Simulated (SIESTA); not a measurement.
Crystal: ScF3.

```xyz
4
Lattice="4.0125 0.0000 0.0000 0.0000 4.0125 0.0000 0.0000 0.0000 4.0125" Properties=species:S:1:pos:R:3 pbc="T T T"
Sc    0.0000    0.0000    0.0000
F     0.0000    0.0000    2.0062
F     0.0000    2.0062    0.0000
F     2.0062    0.0000    0.0000
```

Base run:

- Program: SIESTA 5.4.2
- Functional: PBEsol
- Potentials or basis: PseudoDojo 0.4 standard (PBEsol files)
- Basis: DZP (energy shift 0.003 Ry; two zetas on semicore shells)
- Grid cutoff: 800 Ry
- Energy shift: 0.003 Ry
- k mesh: 7 × 7 × 7
- Occupations: fermi-dirac, width 0.05 eV
- Spin: no spin polarisation

Its results: band gap on the k mesh 6.12 eV, indirect (least direct gap 6.63 eV); pressure 1.9 GPa.

Task: The run is repeated on the same cell with these changes: functional from PBEsol to BLYP; potentials or basis from PseudoDojo 0.4 standard (PBEsol files) to PseudoDojo 0.4 standard (PBE files). What comes out?

Result: Band gap on the k mesh 6.21 eV, indirect (least direct gap 6.72 eV); pressure 7.2 GPa.

Caveats: the basis of atomic orbitals isn't converged, which shifts pressures, moduli and gaps; an odd mesh through Γ misses points on the zone boundary, where band edges often lie (some runs); the potentials were made for another functional, which shifts forces and pressure (some runs).

Not every run made on this cell is shown here.

Wall time of the runs with 4 atoms in the input: PBEsol single point, 65 s on one thread of Intel Xeon 6975P-C (Granite Rapids); BLYP band structure, 2.4 min on one thread of Intel Xeon at 2.5 GHz (Skylake/Cascade Lake). Launch command: `siesta < ScF3.fdf > ScF3.out 2>&1`. The times give a sense of scale, and aren't a controlled comparison. The hosts were shared with other jobs, which can slow a run.
